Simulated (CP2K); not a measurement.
# TaRu (P4/mmm) in CP2K: band structure with r2SCAN

Aim: the band structure of TaRu with r2SCAN.

Program: CP2K 2026.2. These are calculated values, not measurements. Logs are shortened: lines on timing, memory, paths and dates and some standing lists are left out, and cuts for length are marked.

### 1 The crystal as given

It takes space group P4/mmm (No. 123, tetragonal). Conventional cell: a = 3.053 Å, b = 3.053 Å, c = 3.389 Å, α = 90.00°, β = 90.00°, γ = 90.00°. Around Ta (site symmetry 4/mmm) lie 8 Ru at 2.74 Å and 4 Ta at 3.05 Å. Ru (site symmetry 4/mmm) is surrounded by 8 Ta at 2.74 Å and 4 Ru at 3.05 Å.

### 2 Band structure, r2SCAN

File taru_bands.inp:

```
&GLOBAL
  PROJECT taru_bands
  RUN_TYPE ENERGY_FORCE
  PRINT_LEVEL LOW
&END GLOBAL
&FORCE_EVAL
  METHOD QS
  STRESS_TENSOR ANALYTICAL
  &DFT
    BASIS_SET_FILE_NAME BASIS_MOLOPT_UZH
    POTENTIAL_FILE_NAME POTENTIAL_UZH
    &MGRID
      CUTOFF 675
      REL_CUTOFF 60
      NGRIDS 5
    &END MGRID
    &QS
      METHOD GPW
      EPS_DEFAULT 1.0E-10
    &END QS
    &KPOINTS
      SCHEME MONKHORST-PACK 9 9 8
      GAMMA_CENTERED T
      SYMMETRY T
      SYMMETRY_BACKEND SPGLIB
    &END KPOINTS
    &SCF
      SCF_GUESS ATOMIC
      EPS_SCF 1.0E-6
      MAX_SCF 100
      ADDED_MOS 16
      CHOLESKY OFF
      EPS_EIGVAL 1.0E-7
      &DIAGONALIZATION ON
        ALGORITHM STANDARD
      &END DIAGONALIZATION
      &MIXING ON
        METHOD BROYDEN_MIXING
        ALPHA 0.4
        BETA 1.5
        NBUFFER 8
      &END MIXING
      &SMEAR ON
        METHOD FERMI_DIRAC
        ELECTRONIC_TEMPERATURE 1160.45
      &END SMEAR
    &END SCF
    &XC
      &XC_FUNCTIONAL
        &MGGA_X_R2SCAN
        &END MGGA_X_R2SCAN
        &MGGA_C_R2SCAN
        &END MGGA_C_R2SCAN
      &END XC_FUNCTIONAL
    &END XC
    &PRINT
      &KPOINTS ON
      &END KPOINTS
      &MULLIKEN ON
      &END MULLIKEN
      &MO ON
        ENERGIES T
        OCCUPATION_NUMBERS T
        &EACH
          QS_SCF 0
        &END EACH
        ADD_LAST NUMERIC
      &END MO
      &BAND_STRUCTURE
        FILE_NAME bands.bs
        ADDED_MOS 2
        &KPOINT_SET
          UNITS B_VECTOR
          NPOINTS 10
          SPECIAL_POINT GAMMA 0.00000000 0.00000000 0.00000000
          SPECIAL_POINT X 0.00000000 0.50000000 0.00000000
          SPECIAL_POINT M 0.50000000 0.50000000 0.00000000
          SPECIAL_POINT GAMMA 0.00000000 0.00000000 0.00000000
          SPECIAL_POINT Z 0.00000000 0.00000000 0.50000000
          SPECIAL_POINT R 0.00000000 0.50000000 0.50000000
          SPECIAL_POINT A 0.50000000 0.50000000 0.50000000
          SPECIAL_POINT Z 0.00000000 0.00000000 0.50000000
        &END KPOINT_SET
        &KPOINT_SET
          UNITS B_VECTOR
          NPOINTS 10
          SPECIAL_POINT X 0.00000000 0.50000000 0.00000000
          SPECIAL_POINT R 0.00000000 0.50000000 0.50000000
        &END KPOINT_SET
        &KPOINT_SET
          UNITS B_VECTOR
          NPOINTS 10
          SPECIAL_POINT M 0.50000000 0.50000000 0.00000000
          SPECIAL_POINT A 0.50000000 0.50000000 0.50000000
        &END KPOINT_SET
      &END BAND_STRUCTURE
    &END PRINT
  &END DFT
  &SUBSYS
    &CELL
      A 3.0530000000 0.0000000000 0.0000000000
      B 0.0000000000 3.0530000000 0.0000000000
      C 0.0000000000 0.0000000000 3.3890000000
      PERIODIC XYZ
    &END CELL
    &COORD
      SCALED
      Ta  0.5000000000 0.5000000000 0.5000000000
      Ru  0.0000000000 0.0000000000 0.0000000000
    &END COORD
    &KIND Ta
      BASIS_SET TZVP-MOLOPT-SCAN-GTH-q13
      POTENTIAL GTH-SCAN-q13
    &END KIND
    &KIND Ru
      BASIS_SET TZVP-MOLOPT-SCAN-GTH-q16
      POTENTIAL GTH-SCAN-q16
    &END KIND
    &PRINT
      &ATOMIC_COORDINATES ON
      &END ATOMIC_COORDINATES
      &CELL ON
      &END CELL
    &END PRINT
  &END SUBSYS
  &PRINT
    &FORCES ON
    &END FORCES
    &STRESS_TENSOR ON
    &END STRESS_TENSOR
  &END PRINT
&END FORCE_EVAL
```

Potentials or basis: POTENTIAL_UZH Ta GTH-SCAN-q13, Ru GTH-SCAN-q16; TZVP-MOLOPT-SCAN-GTH basis.

Started as:

```console
> OMP_NUM_THREADS=1 cp2k.psmp -i taru_bands.inp -o taru_bands.out
```

taru_bands.out:

```text

 CP2K| version string:                                       CP2K version 2026.2
 CP2K| Input file name                                            taru_bands.inp

 GLOBAL| Force Environment number                                              1
 GLOBAL| Basis set file name                                    BASIS_MOLOPT_UZH
 GLOBAL| Potential file name                                       POTENTIAL_UZH
 GLOBAL| MM Potential file name                                     MM_POTENTIAL
 GLOBAL| Coordinate file name                                      __STD_INPUT__
 GLOBAL| Method name                                                        CP2K
 GLOBAL| Project name                                                 taru_bands
 GLOBAL| Run type                                                   ENERGY_FORCE
 GLOBAL| FFT library                                                       FFTW3
 GLOBAL| Diagonalization library                                       ScaLAPACK
 GLOBAL| Cholesky decomposition library                                ScaLAPACK
 GLOBAL| DGEMM library                                                      BLAS
 GLOBAL| Direct generalized diagonalization requested                          F
 GLOBAL| Matrix multiplication library                                 ScaLAPACK
 GLOBAL| Global print level                                                  LOW
 GLOBAL| Total number of message passing processes                             1
 GLOBAL| Number of threads for this process                                    1
 GLOBAL| CPU model name                          Intel(R) Xeon(R) Platinum 8488C

 CELL| Volume [angstrom^3]:                                            31.588222
 CELL| Vector a [angstrom]:       3.053     0.000     0.000   |a| =     3.053000
 CELL| Vector b [angstrom]:       0.000     3.053     0.000   |b| =     3.053000
 CELL| Vector c [angstrom]:       0.000     0.000     3.389   |c| =     3.389000
 CELL| Angle (b,c), alpha [degree]:                                    90.000000
 CELL| Angle (a,c), beta  [degree]:                                    90.000000
 CELL| Angle (a,b), gamma [degree]:                                    90.000000
 CELL| Numerically orthorhombic:                                             YES
 CELL| Periodicity                                                           XYZ

 CELL_REF| Volume [angstrom^3]:                                        31.588222
 CELL_REF| Vector a [angstrom     3.053     0.000     0.000   |a| =     3.053000
 CELL_REF| Vector b [angstrom     0.000     3.053     0.000   |b| =     3.053000
 CELL_REF| Vector c [angstrom     0.000     0.000     3.389   |c| =     3.389000
 CELL_REF| Angle (b,c), alpha [degree]:                                90.000000
 CELL_REF| Angle (a,c), beta  [degree]:                                90.000000
 CELL_REF| Angle (a,b), gamma [degree]:                                90.000000
 CELL_REF| Numerically orthorhombic:                                         YES
 CELL_REF| Periodicity                                                       XYZ

[... 8 lines left out ...]
 TOTAL NUMBERS AND MAXIMUM NUMBERS

  Total number of            - Atomic kinds:                                   2
                             - Atoms:                                          2
                             - Shell sets:                                     2
                             - Shells:                                        22
                             - Primitive Cartesian functions:                 13
                             - Cartesian basis functions:                     82
                             - Spherical basis functions:                     70

  Maximum angular momentum of- Orbital basis functions:                        3
                             - Local part of the GTH pseudopotential:          2
                             - Non-local part of the GTH pseudopotential:      4

 MODULE QUICKSTEP: ATOMIC COORDINATES IN ANGSTROM

   Atom Kind Element         X             Y             Z       Z(eff)     Mass
      1    1 Ta   73      1.526500      1.526500      1.694500  13.0000 180.9479
      2    2 Ru   44      0.000000      0.000000      0.000000  16.0000 101.0700

 SCF PARAMETERS         Density guess:                                    ATOMIC
                        --------------------------------------------------------
                        max_scf:                                             100
[... 7 lines left out ...]
                        --------------------------------------------------------
                        level_shift [a.u.]:                             0.000000
                        added MOs                                        16    0
                        --------------------------------------------------------
                        Mixing method:                            BROYDEN_MIXING
                                                charge density mixing in g-space
                        --------------------------------------------------------
[... 62 lines left out ...]

 Extrapolation method: initial_guess

 Number of electrons:                                                         29
 Number of occupied orbitals:                                                 15
 Number of molecular orbitals:                                                31

 Number of orbital functions:                                                 70
 Number of independent orbital functions:                                     70

 SCF WAVEFUNCTION OPTIMIZATION

  Step     Update method      Time    Convergence         Total energy    Change
  ------------------------------------------------------------------------------
     1 NoMix/Diag. 0.40E+00   12.3     1.28997168      -151.3585034137 -1.51E+02
     2 Broy./Diag. 0.40E+00   11.3     0.13759535      -152.4920577253 -1.13E+00
     3 Broy./Diag. 0.40E+00   12.0     0.02178697      -151.3225366009  1.17E+00
     4 Broy./Diag. 0.40E+00   11.7     0.06540397      -150.7233227382  5.99E-01
     5 Broy./Diag. 0.40E+00   11.9     0.01097726      -150.4096565125  3.14E-01
     6 Broy./Diag. 0.40E+00   11.8     0.00792518      -150.4617980673 -5.21E-02
     7 Broy./Diag. 0.40E+00   11.1     0.00076518      -150.4523503771  9.45E-03
     8 Broy./Diag. 0.40E+00   11.2     0.00058770      -150.4574667442 -5.12E-03
     9 Broy./Diag. 0.40E+00   11.3     0.00008752      -150.4557748518  1.69E-03
    10 Broy./Diag. 0.40E+00   11.3     0.00007655      -150.4558853813 -1.11E-04
    11 Broy./Diag. 0.40E+00   11.4     0.00000708      -150.4557486951  1.37E-04
    12 Broy./Diag. 0.40E+00   11.6     0.00000665      -150.4557176065  3.11E-05
    13 Broy./Diag. 0.40E+00   11.5     0.00000173      -150.4557463156 -2.87E-05
    14 Broy./Diag. 0.40E+00   11.3     0.00000056      -150.4557490944 -2.78E-06

  *** SCF run converged in    14 steps ***

  Electronic density on regular grids:        -29.0000000000       -0.0000000000
  Core density on regular grids:               28.9999999978       -0.0000000022
  Total charge density on r-space grids:       -0.0000000022
  Total charge density g-space grids:          -0.0000000022

  Overlap energy of the core charge distribution:               0.00000000009264
  Self energy of the core charge distribution:               -249.73020101943129
  Core Hamiltonian energy:                                     56.71795564073536
  Hartree energy:                                              59.34233459135932
  Exchange-correlation energy:                                -16.78352356783609
  Electronic entropic energy:                                  -0.00231473936179
  Fermi energy:                                                 0.59946243196401

  Total energy:                                              -150.45574909443590
  Total energy (extrapolated to T->0):                       -150.45459172475501

 MO| EIGENVALUES AND OCCUPATION NUMBERS FOR K POINT 1
 MO|
 MO|  Index      Eigenvalue [a.u.]        Eigenvalue [eV]             Occupation
 MO|      1              -2.158027             -58.722900               2.000000
 MO|      2              -1.932637             -52.589717               2.000000
 MO|      3              -1.036212             -28.196753               2.000000
 MO|      4              -1.036167             -28.195545               2.000000
 MO|      5              -1.033271             -28.116732               2.000000
 MO|      6              -0.709394             -19.303588               2.000000
[... 504 lines left out ...]
 MO|     30               1.595627              43.419221               0.000000
 MO|     31               1.603789              43.641306               0.000000
 MO| Sum:                                                              28.063976
 MO| E(Fermi):            0.599462 a.u.         16.312202 eV

 [... the levels of further k-points ...]

 !-----------------------------------------------------------------------------!
                     Mulliken Population Analysis

 #  Atom  Element  Kind  Atomic population                           Net charge
       1     Ta       1         13.161407                             -0.161407
       2     Ru       2         15.838593                              0.161407
 # Total charge                             29.000000                  0.000000

 !-----------------------------------------------------------------------------!

 KPOINTS| Band Structure Calculation
 KPOINTS| Number of k-point sets                                               3
 KPOINTS| Number of added MOs/bands                                            2
 KPOINTS| Number of k-points in set    1                                      71
 KPOINTS| In units of b-vector [2pi/Bohr]
 KPOINTS| Special point     1       GAMMA     0.000000     0.000000     0.000000
 KPOINTS| Special point     2           X     0.000000     0.500000     0.000000
 KPOINTS| Special point     3           M     0.500000     0.500000     0.000000
 KPOINTS| Special point     4       GAMMA     0.000000     0.000000     0.000000
 KPOINTS| Special point     5           Z     0.000000     0.000000     0.500000
 KPOINTS| Special point     6           R     0.000000     0.500000     0.500000
 KPOINTS| Special point     7           A     0.500000     0.500000     0.500000
 KPOINTS| Special point     8           Z     0.000000     0.000000     0.500000
 KPOINTS| Number of k-points in set    2                                      11
 KPOINTS| In units of b-vector [2pi/Bohr]
 KPOINTS| Special point     1           X     0.000000     0.500000     0.000000
 KPOINTS| Special point     2           R     0.000000     0.500000     0.500000
 KPOINTS| Number of k-points in set    3                                      11
 KPOINTS| In units of b-vector [2pi/Bohr]
 KPOINTS| Special point     1           M     0.500000     0.500000     0.000000
 KPOINTS| Special point     2           A     0.500000     0.500000     0.500000

 ENERGY| Total FORCE_EVAL ( QS ) energy [hartree]           -150.455746099123758

 FORCES| Atomic forces [hartree/bohr]
 FORCES|   Atom     x               y               z               |f|
 FORCES|      1  6.19220246E-10  6.18917452E-10 -6.82872438E-10   1.11031855E-09
 FORCES|      2 -2.12809494E-09 -2.12573876E-09 -2.23646971E-09   3.74824627E-09
 FORCES| Sum    -1.50887469E-09 -1.50682131E-09 -2.91934215E-09
 FORCES| Total atomic force                                       3.61521395E-09

 STRESS| Analytical stress tensor [bar]
 STRESS|                        x                   y                   z
 STRESS|      x        2.03930944120E+04  -8.42317867332E-04  -1.64675711717E-03
 STRESS|      y       -8.42317867332E-04   2.03930944122E+04  -1.64457163267E-03
 STRESS|      z       -1.64675711717E-03  -1.64457163267E-03   2.20654886275E+04
 STRESS| 1/3 Trace                                             2.09505591505E+04
 STRESS| Determinant                                           9.17655789244E+12

 STRESS| Eigenvectors and eigenvalues of the analytical stress tensor [bar]
 STRESS|                        1                   2                   3
 STRESS| Eigenvalues   2.03930935698E+04   2.03930952544E+04   2.20654886275E+04
 STRESS|      x           0.707139710183     -0.707073850656     -0.000000984670
 STRESS|      y           0.707073850655      0.707139710184     -0.000000983363
 STRESS|      z           0.000001391610     -0.000000000859      0.999999999999
```

Run time: 3.7 min. Hardware: 1 thread of Intel Xeon Platinum 8488C (Sapphire Rapids), shared host; peak memory 0.48 GiB.

Results:

```
Free energy            : -4094.1091 eV
Pressure               : 2.1 GPa
Band gap on the k mesh : none (metal or under the smearing width)
Mulliken charges       : Ta -0.16; Ru +0.16 e
```

Levels at the corners of the path, in eV from the Fermi level:
```csv
point,band 12,band 13,band 14,band 15,band 16,band 17,band 18,band 19
Γ,-2.63,-2.63,-1.67,0.52,2.01,4.54,4.64,4.64
X,-2.95,-2.29,-2.23,-1.41,-0.83,0.44,2.02,2.40
M,-5.04,0.46,1.31,1.31,1.37,3.21,4.95,4.95
Γ,-2.63,-2.63,-1.67,0.52,2.01,4.54,4.64,4.64
Z,-2.76,-2.08,-2.08,-0.98,0.14,0.72,0.72,3.13
R,-3.79,-0.85,0.43,0.55,0.76,1.17,4.46,4.62
A,-3.47,-2.83,-2.83,-0.31,0.50,3.93,5.30,8.26
Z,-2.76,-2.08,-2.08,-0.98,0.14,0.72,0.72,3.13
X,-2.95,-2.29,-2.23,-1.41,-0.83,0.44,2.02,2.40
R,-3.79,-0.85,0.43,0.55,0.76,1.17,4.46,4.62
M,-5.04,0.46,1.31,1.31,1.37,3.21,4.95,4.95
A,-3.47,-2.83,-2.83,-0.31,0.50,3.93,5.30,8.26
```

Caveat: Mulliken charges move with the basis; spin-orbit coupling is left out, which moves the levels of the heavy elements; the basis of atomic orbitals isn't converged, which shifts pressures, moduli and gaps.
